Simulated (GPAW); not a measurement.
A run of GPAW 26.7.0 is set up as follows.

The input run.py:

```python
from ase import Atoms
from ase.filters import FrechetCellFilter
from ase.io import write
from ase.optimize import BFGS
from gpaw import GPAW, PW

atoms = Atoms(['Sb'],
              cell=[[0.0, 2.3712425216, 2.3712425216],
                    [2.3712425216, 0.0, 2.3712425216],
                    [2.3712425216, 2.3712425216, 0.0]],
              scaled_positions=[[0.0, 0.0, 0.0]],
              pbc=True)

calc = GPAW(mode=PW(600),
            xc='revPBE',
            kpts={'size': (8, 8, 8), 'gamma': True},
            occupations={'name': 'fermi-dirac', 'width': 0.05},
            nbands=15,
            convergence={'density': 1e-05, 'energy': 1e-05},
            maxiter=150,
            txt='gpaw.txt')
atoms.calc = calc
opt = BFGS(FrechetCellFilter(atoms), trajectory='relax.traj', logfile='-')
done = opt.run(fmax=0.02, steps=60)
calc.write('gs.gpw')
write('result.traj', atoms)
print('Converged:', done)
print('Cell:', atoms.cell.cellpar().round(4))
print('Volume:', round(atoms.get_volume(), 4))
print(atoms.get_scaled_positions().round(5))
```

Potentials or basis: the program's PAW data sets (release 1.2.1) made for this functional, pw.

The run is started by

```sh
$ OMP_NUM_THREADS=1 python run.py
```

Q: Estimate the band gap on the k mesh.

A: None (metal or under the smearing width).

Q: What does it give for the relaxed cell?

A: a = 3.407 Å, b = 3.407 Å, c = 3.407 Å, α = 60.00°, β = 60.00°, γ = 60.00°.

Q: Predict the relaxed volume.

A: 27.96 Å³/atom.

The path:
```csv
step,energy change (eV),largest force (eV/Å),pressure (GPa),volume (Å³)
1,0.0000,0.0000,3.17,26.67
2,-0.0096,0.0000,1.62,27.28
3,-0.0137,0.0000,0.08,27.96
```

Caveat: the real-space grid changes only in steps as the cell moves. The run has no spin-orbit coupling, so splittings on Sb are missing.

Time and hardware: the revPBE cell relaxation behind this needed 28 s on one thread of Arm Neoverse N1. The host was shared with other jobs, which can slow a run.
